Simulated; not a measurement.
**Sr$_{3}$SbN: do energies and stresses tell the same story?**

These are results of an electronic-structure code, DFT PBE, scalar-relativistic, plane waves, PAW, not measurements.

Cutoff 420 eV; k points 8×8×8 on the computed 5-atom cell (Γ-centred); Gaussian smearing, width 0.01 eV; no spin polarisation.

Relaxed cell: Pm-3m, a = 5.207 Å, b = 5.207 Å, c = 5.207 Å, α = 90.00°, β = 90.00°, γ = 90.00°, 5 atoms in the primitive cell. Whether it is the stable form of this composition wasn't checked.

Energies at zero smearing and pressures from the stress tensor, at volumes with shape and atoms relaxed:
| V (Å³/atom) | E − E(first) (meV/atom) | P (GPa) |
| --- | --- | --- |
| 24.841 | 0.00 | 7.69 |
| 25.688 | -34.16 | 5.29 |
| 26.535 | -56.56 | 3.24 |
| 27.382 | -68.96 | 1.49 |
| 28.229 | -72.81 | 0.00 |
| 29.075 | -69.36 | -1.27 |
| 29.922 | -59.69 | -2.36 |
| 31.051 | -38.64 | -3.57 |

Question: Check P = −dE/dV between neighbouring volumes, and get the bulk modulus from the pressures alone.

Answer: With 1 eV/Å³ = 160.2 GPa:
```
middle V (Å³/atom)  −ΔE/ΔV (GPa) mean P (GPa)
            25.265         6.463         6.492
            26.111         4.238         4.266
            26.958         2.346         2.368
            27.805         0.728         0.748
            28.652        -0.653        -0.635
            29.499        -1.829        -1.816
            30.487        -2.987        -2.965
```

The two differ by 0.03 GPa at most. The mean of two end pressures misses the average over a step by about ΔV² P″/12, up to 0.03 GPa here; with that taken off 0.00 GPa remains. Around V = 28.229 Å³/atom, the two neighbours give B = −V ΔP/ΔV = 28.229 × 2.77 / 1.694 = 46.1 GPa, against B0 = 45.9 GPa from the Birch–Murnaghan fit of the energies.

Wall times with 5 atoms in the input, where recorded: PBE single point (8 runs), 6.8 to 61 s each; PBE cell relaxation, 32 s. They ran on one thread of Arm Neoverse V2. Launch command: `dft run input.yaml --threads 1 --pin off --max-ram 2560MiB --backend cpu --events-out ev --progress --plain --runs-dir out`. The times give a sense of scale, and aren't a controlled comparison. The hosts were shared with other jobs. The program was a development build.
